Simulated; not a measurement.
**Y across functionals**

```yaml
crystal:
  lattice:
    - [0.00000, 2.55199, 2.55199]
    - [2.55199, 0.00000, 2.55199]
    - [2.55199, 2.55199, 0.00000]
  atoms:
    - { symbol: Y, position: [0.00000, 0.00000, 0.00000] }
```

The cell is the one relaxed in the Materials Project (mp-9), not relaxed further here; entries there can be hypothetical.

Spin polarisation is left out, and whether a magnetic state lies lower isn't shown here.

One fixed cell is solved with several functionals by all-electron LAPW, scalar-relativistically. A positive pressure means that the functional wants a larger cell.

Settings: a Γ-centred 12×12×12 k mesh, Fermi–Dirac smearing of 0.03 eV, basis error target 0.25 meV/atom, no spin polarisation.

```
setting  P (GPa)  lowest level at Γ above −25 eV, from the valence-band top or, without a gap, the Fermi level (eV)
 r²SCAN    -0.02                                                                                                  ?
    LDA        ?                                                                                             -22.34
 PBEsol    -2.81                                                                                             -22.35
    PBE    -0.93                                                                                             -22.42
```

(1) Fill in "P (GPa)" for the row "LDA".

(2) Fill in "lowest level at Γ above −25 eV, from the valence-band top or, without a gap, the Fermi level (eV)" for the row "r²SCAN".

Results:

(1) -4.51.

(2) -23.29.

Time and hardware: 4 timed runs behind this took 4.6 to 8.8 s of wall time each, on one thread (processor not recorded). Launch command: `dft run input.yaml --threads 1 --pin off --max-ram 2048MiB --backend cpu --events-out ev --progress --plain --runs-dir out`. The program was a development build.
